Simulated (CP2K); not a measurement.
Wanted: the native input for a CP2K 2026.2 run.

```yaml
Task: single point
Functional: PBE
Dispersion: D3(BJ)
Potentials_or_basis: POTENTIAL_UZH Ga GTH-PBE-q13, O GTH-PBE-q6; DZVP-MOLOPT-PBE-GTH basis
Density_cutoff: 8163 eV
k_mesh: 5 × 5 × 5
Occupations: fermi-dirac, width 0.05 eV
Spin: no spin polarisation
SCF_solver: diagonalisation with k points
Quickstep_method: GPW
EPS_DEFAULT: 1.0E-10
EPS_SCF: 1.0E-6
MAX_SCF: 100
SCF_GUESS: ATOMIC
k_points_reduced_by_the_point_group: yes
Mesh_centred_on_Gamma: yes
CHOLESKY: OFF
EPS_EIGVAL: 1.0E-7
MIXING_METHOD: BROYDEN_MIXING
MIXING_ALPHA: 0.4
NBUFFER: 8
NGRIDS: 5
Basis_sets: Ga DZVP-MOLOPT-PBE-GTH-q13, O DZVP-MOLOPT-PBE-GTH-q6
Potentials: Ga GTH-PBE-q13 of POTENTIAL_UZH, O GTH-PBE-q6 of POTENTIAL_UZH
ADDED_MOS: "[26]"
MPI_ranks: 2
REL_CUTOFF_Ry: 60 Ry
MIXING_BETA_1/bohr: 1.5 1/bohr
CUTOFF_of_the_grids: 600 Ry
Cutoff_radius_of_the_dispersion_sum_A: 20
```

Crystal: Ga2O3.

```
CELL_PARAMETERS angstrom
5.32209 0.00000 0.00000
2.98980 4.40292 0.00000
2.98980 1.58374 4.10822
ATOMIC_POSITIONS crystal
Ga 0.32754 0.37303 0.43393
Ga 0.12269 0.19965 0.13099
Ga 0.65757 0.66816 0.60678
Ga 0.81180 0.86061 0.86442
O 0.57197 0.93750 0.25977
O 0.29310 0.54461 0.89917
O 0.96916 0.19729 0.57532
O 0.48827 0.00283 0.76204
O 0.74937 0.42509 0.02939
O 0.00853 0.79124 0.43819
```

The cell isn't the ideal one: all atoms moved at random.

These files were run (other wordings do the same):

ga2o3_scf.inp

```
&GLOBAL
  PROJECT ga2o3_scf
  RUN_TYPE ENERGY_FORCE
  PRINT_LEVEL LOW
&END GLOBAL
&FORCE_EVAL
  METHOD QS
  STRESS_TENSOR ANALYTICAL
  &DFT
    BASIS_SET_FILE_NAME BASIS_MOLOPT_UZH
    POTENTIAL_FILE_NAME POTENTIAL_UZH
    &MGRID
      CUTOFF 600
      REL_CUTOFF 60
      NGRIDS 5
    &END MGRID
    &QS
      METHOD GPW
      EPS_DEFAULT 1.0E-10
    &END QS
    &KPOINTS
      SCHEME MONKHORST-PACK 5 5 5
      GAMMA_CENTERED T
      SYMMETRY T
      SYMMETRY_BACKEND SPGLIB
    &END KPOINTS
    &SCF
      SCF_GUESS ATOMIC
      EPS_SCF 1.0E-6
      MAX_SCF 100
      ADDED_MOS 26
      CHOLESKY OFF
      EPS_EIGVAL 1.0E-7
      &DIAGONALIZATION ON
        ALGORITHM STANDARD
      &END DIAGONALIZATION
      &MIXING ON
        METHOD BROYDEN_MIXING
        ALPHA 0.4
        BETA 1.5
        NBUFFER 8
      &END MIXING
      &SMEAR ON
        METHOD FERMI_DIRAC
        ELECTRONIC_TEMPERATURE [K] 580.226
      &END SMEAR
    &END SCF
    &XC
      &XC_FUNCTIONAL PBE
      &END XC_FUNCTIONAL
      &VDW_POTENTIAL
        POTENTIAL_TYPE PAIR_POTENTIAL
        &PAIR_POTENTIAL
          TYPE DFTD3(BJ)
          REFERENCE_FUNCTIONAL PBE
          PARAMETER_FILE_NAME dftd3.dat
          R_CUTOFF 20
        &END PAIR_POTENTIAL
      &END VDW_POTENTIAL
    &END XC
    &PRINT
      &KPOINTS ON
      &END KPOINTS
      &MULLIKEN ON
      &END MULLIKEN
      &MO ON
        ENERGIES T
        OCCUPATION_NUMBERS T
        &EACH
          QS_SCF 0
        &END EACH
        ADD_LAST NUMERIC
      &END MO
    &END PRINT
  &END DFT
  &SUBSYS
    &CELL
      A 5.3220887298 0.0000000000 0.0000000000
      B 2.9897995917 4.4029225351 0.0000000000
      C 2.9897995946 1.5837383157 4.1082234316
      PERIODIC XYZ
    &END CELL
    &COORD
      Ga  4.1558115902 2.3296277550 1.7826653305
      Ga  1.6414805878 1.0864952690 0.5381237805
      Ga  7.3114796203 3.9028478381 2.4927994401
      Ga  9.4779463397 5.1581937331 3.5512340729
      O   6.6236429758 4.5391323051 1.0671798491
      O   5.8765531882 3.8219535264 3.6940100787
      O   7.4679121681 1.7797855612 2.3635388321
      O   4.8854434965 1.2193238741 3.1306365818
      O   5.3470318069 1.9181859354 0.1207385915
      O   3.7211378070 4.1777584566 1.8001906009
    &END COORD
    &KIND Ga
      BASIS_SET DZVP-MOLOPT-PBE-GTH-q13
      POTENTIAL GTH-PBE-q13
    &END KIND
    &KIND O
      BASIS_SET DZVP-MOLOPT-PBE-GTH-q6
      POTENTIAL GTH-PBE-q6
    &END KIND
    &PRINT
      &ATOMIC_COORDINATES ON
      &END ATOMIC_COORDINATES
      &CELL ON
      &END CELL
      &SYMMETRY ON
      &END SYMMETRY
    &END PRINT
  &END SUBSYS
  &PRINT
    &FORCES ON
    &END FORCES
    &STRESS_TENSOR ON
    &END STRESS_TENSOR
  &END PRINT
&END FORCE_EVAL
```

Potentials or basis: POTENTIAL_UZH Ga GTH-PBE-q13, O GTH-PBE-q6; DZVP-MOLOPT-PBE-GTH basis.

Command:

```bash
$ OMP_NUM_THREADS=1 mpirun -n 2 cp2k.psmp -i ga2o3_scf.inp -o ga2o3_scf.out
```

Results of the run:

```yaml
Pressure: 20.7 GPa
Largest_force: 6.917 eV/Å
Band_gap_on_the_k_mesh: 1.75 eV, direct
Mulliken_charges: Ga +1.07, +1.08, +1.01, +1.04; O -0.66, -0.74, -0.76, -0.62, -0.72, -0.69 e
```

Caveat: Mulliken charges move with the basis; the basis of atomic orbitals isn't converged, which shifts pressures, moduli and gaps; forces of over 1 eV/Å show positions far from the minimum, so gaps and moduli don't describe the material at rest.

It took 2 min on 2 MPI ranks on Arm Neoverse V2 (shared host).
